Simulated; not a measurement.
A plane-wave DFT run (scalar-relativistic PAW potentials unless the input names others): input and command.

```yaml
crystal:
  lattice:
    - [3.1543602779, 0.0, 0.0]
    - [0.0, 3.1543602779, 0.0]
    - [0.0, 0.0, 24.4630808336]
  atoms:
    - { symbol: W, position: [0.5, 0.5, 0.3129578297] }
    - { symbol: W, position: [0.0, 0.0, 0.3703544936] }
    - { symbol: W, position: [0.5, 0.5, 0.4360623664] }
    - { symbol: W, position: [0.0, 0.0, 0.4999999983] }
    - { symbol: W, position: [0.5, 0.5, 0.56393763] }
    - { symbol: W, position: [0.0, 0.0, 0.629645508] }
    - { symbol: W, position: [0.5, 0.5, 0.687042174] }
basis:
  ecutwfc: 420
kpoints:
  mp_grid: { grid: [11, 11, 1] }
hamiltonian:
  xc: pbesol
scf:
  occupations: { method: gaussian, width: 0.1 }
  max_iter: 50
output:
  forces: true
  eigenvalues: true
efield:
  axis: 3
  dipole_correction: true
  ramp_width: 0.04
ENCUT: 400
```

```bash
dft run input.yaml --threads 1 --pin off --max-ram 2560MiB --backend cpu --events-out ev --progress --plain --runs-dir out
```

Question: Will this input run?

Answer: The program refuses it, because of a keyword of another program (ENCUT: not typed → 400). Without that key it is accepted.

Abridged log:
```
Error: YAML parse error: error: line 30 column 1: unknown field `ENCUT`, expected one of crystal, accuracy, basis, kpoints, hamiltonian, magnetization, projection, total_charge, correlation, batch, efield, external_charges, scf, relax, neb, saddle, md, ramp, phonons, dielectric, real_time, elastic, magnetic_configurations, gw, evaluate, workflow, output, checkpoint, execution
  --> <input>:30:1
   |
28 |   dipole_correction: true
29 |   ramp_width: 0.04
30 | ENCUT: 400
   | ^ unknown field `ENCUT`, expected one of crystal, accuracy, basis, kpoints, hamiltonian, magnetization, projection, total_charge, correlation, batch, efield, external_charges, scf, relax, neb, saddle, md, ramp, phonons, dielectric, real_time, elastic, magnetic_configurations, gw, evaluate, workflow, output, checkpoint, execution
```